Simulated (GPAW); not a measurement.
# GdTe (Fm-3m) in GPAW: reference runs

How does GdTe come out in PBE? The cell is run as given.

Everything below comes from runs of GPAW 26.7.0. Logs are shortened: lines on timing, memory, paths and dates and some standing lists are left out, and cuts for length are marked. The log counts tension as positive stress, the text compression.

### Step 1. The crystal as given

It takes space group Fm-3m (No. 225, cubic). The conventional cell has a = 6.226 Å, b = 6.226 Å, c = 6.226 Å, α = 90.00°, β = 90.00°, γ = 90.00°. Gd (site symmetry m-3m) has 6 Te at 3.11 Å as nearest neighbours. Te (site symmetry m-3m) has 6 Gd at 3.11 Å as nearest neighbours.

The cell comes from a database or a generator and needn't be the stable form of this composition.

### Step 2. Single point, PBE, collinear spin, ferromagnetic start

Input file run.py:

```python
from ase import Atoms
from ase.dft.bandgap import bandgap
from ase.io import write
from ase.units import GPa
from gpaw import GPAW, PW

atoms = Atoms(['Gd', 'Te'],
              cell=[[0.0, 3.1129287316, 3.1129287316],
                    [3.1129287316, 0.0, 3.1129287316],
                    [3.1129287316, 3.1129287316, 0.0]],
              scaled_positions=[[0.0, 0.0, 0.0],
                                [0.5, 0.5, 0.5]],
              pbc=True)
atoms.set_initial_magnetic_moments([7.0, 0.0])

calc = GPAW(mode=PW(800),
            xc='PBE',
            kpts={'size': (7, 7, 7), 'gamma': True},
            occupations={'name': 'fermi-dirac', 'width': 0.05},
            nbands=25,
            convergence={'density': 1e-05, 'energy': 1e-05},
            maxiter=150,
            txt='gpaw.txt')
atoms.calc = calc
energy = atoms.get_potential_energy()
forces = atoms.get_forces()
stress = atoms.get_stress()
calc.write('gs.gpw')
write('result.traj', atoms)
print(f'Energy: {energy:.6f} eV')
print('Forces (eV/A):')
print(forces.round(4))
print('Stress (GPa):', (stress / GPa).round(3))
print('Moments:', calc.get_magnetic_moments().round(3))
print('Fermi level:', round(calc.get_fermi_level(), 4), 'eV')
print(f'Gap: {bandgap(calc)[0]:.4f} eV, direct: {bandgap(calc, direct=True)[0]:.4f} eV')
```

Potentials or basis: GPAW PAW data sets (gpaw-data 1.2.1), pw.

On the command line:

```console
$ OMP_NUM_THREADS=1 python run.py
```

gpaw.txt:

```text
__  _  _
 | _ |_)|_||  |
 |__||  | ||/\| - 26.7.0

Input parameters:
  mode=PW(ecut=800.0),
  convergence={'density': 1e-05, 'energy': 1e-05},
  kpts=MonkhorstPack(size=(7, 7, 7), gamma=True),
  maxiter=150,
  nbands=25,
  occupations=Occupations(name='fermi-dirac', width=0.05),
  xc=XC(name='PBE')

Diagonalizing LCAO Hamiltonian
Converting LCAO to pw mode

                Te

       Gd

Atoms  # Å, Bohr magnetons
|   | symbol |        x |        y |        z |    initial magnetic moments |
|---|--------|----------|----------|----------|-----------------------------|
| 0 |     Gd | 0.000000 | 0.000000 | 0.000000 | ( 0.0000,  0.0000,  7.0000) |
| 1 |     Te | 3.112929 | 3.112929 | 3.112929 | ( 0.0000,  0.0000,  0.0000) |

Unit cell  # Å
| periodic |        x |        y |        z |  lengths |    angles |
|----------|----------|----------|----------|----------|-----------|
|      yes | 0.000000 | 3.112929 | 3.112929 | 4.402346 | 60.000000 |
|      yes | 3.112929 | 0.000000 | 3.112929 | 4.402346 | 60.000000 |
|      yes | 3.112929 | 3.112929 | 0.000000 | 4.402346 | 60.000000 |

Number of symmetries: 48
[... 51 lines left out ...]

BZ-sampling:
  Number of BZ points: 343
  Number of IBZ points: 20

  Monkhorst-Pack size: [7, 7, 7]
  Monkhorst-Pack shift: [0, 0, 0]

K-points  # in reciprocal-cell coordinates
|     |                                coordinates |     weight |
|-----|--------------------------------------------|------------|
|   0 | (  0.00000000,   0.00000000,   0.00000000) | 0.00291545 |
|   1 | (  0.14285714,   0.14285714,   0.00000000) | 0.01749271 |
|   2 | (  0.14285714,   0.14285714,   0.14285714) | 0.02332362 |
|   3 | (  0.28571429,   0.14285714,   0.14285714) | 0.03498542 |
|   4 | (  0.28571429,   0.28571429,   0.00000000) | 0.01749271 |
|   5 | (  0.28571429,   0.28571429,   0.14285714) | 0.06997085 |
|   6 | (  0.28571429,   0.28571429,   0.28571429) | 0.02332362 |
|   7 | (  0.42857143,  -0.28571429,  -0.28571429) | 0.03498542 |
|   8 | (  0.42857143,   0.28571429,  -0.42857143) | 0.13994169 |
|   9 | (  0.42857143,   0.28571429,  -0.28571429) | 0.06997085 |
| ... |                                            |            |
|  19 | (  0.42857143,   0.42857143,   0.42857143) | 0.02332362 |

Plane wave coefficients: 3123
Cutoff: 800.0 eV

Spin-components: 2 (collinear spins)
Bands:           25
Projectors:      13
Spin-degeneracy: 1
Datatype:        complex128

Parallelization:
  kpt:    1
  domain: 1
  band:   1

Density:
  Valence electrons: 24.0
  Components: 2
  Grid points: [30 30 30]
  Charge: 0.0  # |e|

Potential:
  Grid points: [30 30 30]

species:
  Gd:
    name:    Gadolinium
    Z:       64.0
    valence: 18
    core:    46
    charge:  0.0  # [|e|]
    compensation charges:
      type: gauss
      rc: 0.35  # [Å]
      lmax: 2
    cutoffs:
      filter: 1.17  # [Å]
      core: 1.83  # [Å]
    projectors
    | kind |    occ | energy [eV] | rcut [Å] |
    |------|--------|-------------|----------|
    |   5s |  2.000 |     -49.740 |    1.164 |
    |   6s |  2.000 |      -4.126 |    1.164 |
    |   5p |  6.000 |     -27.264 |    1.164 |
    |   6p |  0.000 |      -1.333 |    1.164 |
    |   5d |  1.000 |      -2.532 |    1.164 |
    |   4f |  7.000 |      -8.689 |    1.164 |
    |    d |        |      24.679 |    1.164 |
    |    f |        |      18.522 |    1.164 |

    Using partial waves for Gd as LCAO basis

  Te:
    name:    Tellurium
    Z:       52.0
    valence: 6
    core:    46
    charge:  0.0  # [|e|]
    compensation charges:
      type: gauss
      rc: 0.36  # [Å]
      lmax: 2
    cutoffs:
      filter: 2.09  # [Å]
      core: 3.17  # [Å]
    projectors
    | kind |    occ | energy [eV] | rcut [Å] |
    |------|--------|-------------|----------|
    |   5s |  2.000 |     -15.089 |    1.180 |
    |   5p |  4.000 |      -5.955 |    1.196 |
    |    s |        |      12.123 |    1.180 |
    |    p |        |      21.256 |    1.196 |
    |    d |        |       0.000 |    1.238 |

    Using partial waves for Te as LCAO basis

Reference energy: -491492.257359  # eV

eigensolver:
  PPCG
  Converge bands: occupied
  niter=2

density mixing:
  MSR1-Mixer
  Pratt-step length: 0.05
  Maximum mixing coefficient: 0.75
  Old densities: 10
  SVD Regularization: 0.005
  Good broyden scale: 1.0
  Trust region scale: 1.0
  Backstep threshold: 4.0
  History deletion threshold: 6.0
  Fourier metric: weight=20.0, sigma=0.015

occupation numbers:
  Fermi-Dirac:
    width: 0.0500  # eV

poisson solver:
  ecut: 6400.0  # eV

xc functional:
  name: PBE with 2 nearest neighbor stencil

convergence criteria:
- Maximum integral of absolute [dens]ity change: 1e-05 electrons / valence electron
- Maximum [total energy] change in last 3 cyles: 1e-05 eV / valence electron
- Maximum integral of absolute [eigenst]ate change: 4e-08 eV^2 / valence electron
maximum number of iterations: 150

SCF iterations
|iter     | |      energy | eigst |  dens |  magmom |
|---------|-|-------------|-------|-------|---------|
|iter:   1| |  -27.139605 | +0.33 |       |  +6.9968|
|iter:   2| |  -21.256560 | -0.59 | -0.42 |  +6.9036|
|iter:   3| |  -20.589437 | -1.59 | -1.07 |  +6.9246|
|iter:   4| |  -19.903768 | -0.78 | -1.13 |  +7.0166|
|iter:   5| |  -19.732723 | -1.78 | -1.13 |  +6.9573|
|iter:   6| |  -20.297743 | -1.42 | -1.32 |  +6.9858|
|iter:   7| |  -19.717129 | -1.60 | -1.00 |  +6.9019|
|iter:   8| |  -19.727934 | -2.83 | -1.51 |  +6.8081|
|iter:   9| |  -19.731478 | -3.48 | -1.88 |  +6.7965|
|iter:  10| |  -19.732128 | -5.22 | -1.90 |  +6.7921|
|iter:  11| |  -19.731569 | -3.71 | -1.92 |  +6.7809|
|iter:  12| |  -19.734212 | -4.44 | -2.14 |  +6.7713|
|iter:  13| |  -19.737696 | -4.50 | -2.24 |  +6.7996|
|iter:  14| |  -19.735622 | -4.26 | -2.27 |  +6.8171|
|iter:  15| |  -19.735285 | -5.29 | -2.84 |  +6.8274|
|iter:  16| |  -19.735275 | -6.95 | -3.68 |  +6.8305|
|iter:  17| |  -19.735281c| -7.67c| -4.03 |  +6.8318|
|iter:  18| |  -19.735281c| -7.63c| -4.49 |  +6.8325|
|iter:  19| |  -19.735280c| -8.31c| -5.16c|  +6.8326|

Converged in 19 steps
Energy contributions relative to reference atoms: (reference = -491492.257359)

Energy contributions:
  Kinetic:          63.115754
  Coulomb:         -56.838050
  Zero:             -0.734380
  External:          0.000000
  Xc:              -25.266475
  Entropy:          -0.024257
  Spinorbit:         0.000000
  ----------------------------
  Free energy:     -19.747408
  Extrapolated:    -19.735280

dipole moment: (-34.507021, -34.507021, -34.507021)  # |e|*Ang

Total magnetic moment: (0.000000, 0.000000, 6.832556)

Local magnetic moments
|        x |        y |         z |
|----------|----------|-----------|
| 0.000000 | 0.000000 |  6.691068 |  # Gd   0
| 0.000000 | 0.000000 | -0.027624 |  # Te   1

Fermi level: 9.259
Eigenvalues  # (at kpt = [0.000, 0.000, 0.000])
| band index |      eig [eV] | occ [0-1] |      eig [eV] | occ [0-1] |
|------------|---------------|-----------|---------------|-----------|
|          0 |       -36.499 |     1.000 |       -33.466 |     1.000 |
|        ... |               |           |               |           |
|          5 |         4.454 |     1.000 |         6.929 |     1.000 |
|          6 |         4.454 |     1.000 |         6.929 |     1.000 |
|          7 |         4.454 |     1.000 |         6.929 |     1.000 |
|          8 |         4.584 |     1.000 |         9.490 |     0.010 |
|          9 |         4.617 |     1.000 |         9.617 |     0.001 |
|         10 |         4.617 |     1.000 |         9.617 |     0.001 |
[... 8 lines left out ...]
|         19 |         9.686 |     0.000 |        10.336 |     0.000 |
|         20 |        10.478 |     0.000 |        10.719 |     0.000 |
|        ... |               |           |               |           |
|         24 |        20.160 |     0.000 |        20.711 |     0.000 |

No gap
No difference between direct/indirect transitions

Forces  # eV/Ang
|       x |        y |        z |
|---------|----------|----------|
| 0.00000 |  0.00000 |  0.00000 |  # Gd   0
| 0.00000 | -0.00000 | -0.00000 |  # Te   1

Stress tensor  # eV/Ang^3
|         x |         y |         z |
|-----------|-----------|-----------|
| -0.003792 |  0.000000 |  0.000000 |
|  0.000000 | -0.003792 |  0.000000 |
|  0.000000 |  0.000000 | -0.003792 |

# Writing to gs.gpw (mode='')
```

stdout:

```text
Energy: -19.735280 eV
Forces (eV/A):
[[ 0.  0.  0.]
 [ 0. -0. -0.]]
Stress (GPa): [-0.608 -0.608 -0.608  0.     0.     0.   ]
Moments: [ 6.691 -0.028]
Fermi level: 9.2588 eV
Gap: 0.0000 eV, direct: 0.0000 eV
```

Run time: 1.9 min. Hardware: 1 thread of Arm Neoverse V2, shared host; peak memory 0.27 GiB.

What came out:

```
Free energy            : -19.7474 eV
Pressure               : 0.6 GPa
Band gap on the k mesh : none (metal or under the smearing width)
Net moment             : 6.83 μB per cell
Site moments           : Gd +6.69; Te -0.03 μB
```

Caveat: one-centre terms of the f shell are cut off; spin-orbit coupling is left out, which moves the levels of the heavy elements; a cell with one magnetic atom can't hold antiferromagnetic order, which such compounds often take; without U or exact exchange the f levels are misplaced, which can close gaps and shift moments and volumes. The state reached can hang on the start; a lower one may exist.
